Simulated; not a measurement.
AgPt3 under changes of volume

One of the cells (14.830 Å³/atom); the others are scaled copies at fixed shape and fractional positions:

```
CELL_PARAMETERS angstrom
3.90000 0.00000 0.00000
0.00000 3.90000 0.00000
0.00000 0.00000 3.90000
ATOMIC_POSITIONS crystal
Pt 0.50000 0.50000 0.00000
Pt 0.50000 0.00000 0.50000
Pt 0.00000 0.50000 0.50000
Ag 0.00000 0.00000 0.00000
```

- Program: an electronic-structure code
- Functional: r2SCAN
- Potentials or basis: built-in PAW
- Cutoff: 500 eV (not typed: the program's choice for these potentials)
- k mesh: 7 × 7 × 7
- Occupations: fermi-dirac, width 0.05 eV
- Spin: no spin polarisation

```tsv
volume (Å³/atom)	energy over the lowest point (meV/atom)	pressure (GPa)
13.940	157.43	34.4
14.237	101.40	26.4
14.533	?	?
14.830	29.36	13.2
15.126	10.33	7.6
15.423	0.92	2.8
15.720	0.00	-1.5
```

What does the run at 14.533 Å³/atom give?

Energy over the lowest point 59.24 meV/atom; pressure 19.4 GPa.

Worked out: A Birch-Murnaghan fit of order 3 (a polynomial in V^(-2/3)) to the other rows has its minimum at 15.60 Å³/atom with B0 = V·E''(V) = 225 GPa and B' = 5.3. It gives 59.32 meV/atom at 14.533 Å³/atom, against the run's 59.24, and -dE/dV = 19.3 GPa, against 19.4.

Energies are extrapolated to zero smearing.

Caveats: the PAW data sets come from PBE, with cores solved anew for the run's functional, which leaves a small shift of forces and pressure.

Time and hardware: 7 timed runs behind this (r2SCAN single point; inputs of 4 atoms) took 4 to 5.4 s of wall time each (median 4.4 s), on 2 threads of Arm Neoverse V1. Launch command: `dft run input.yaml --threads 2 --pin off --max-ram 5632MiB --backend cpu --events-out ev --progress --plain --runs-dir out`. The hosts were shared with other jobs. The program was a development build.
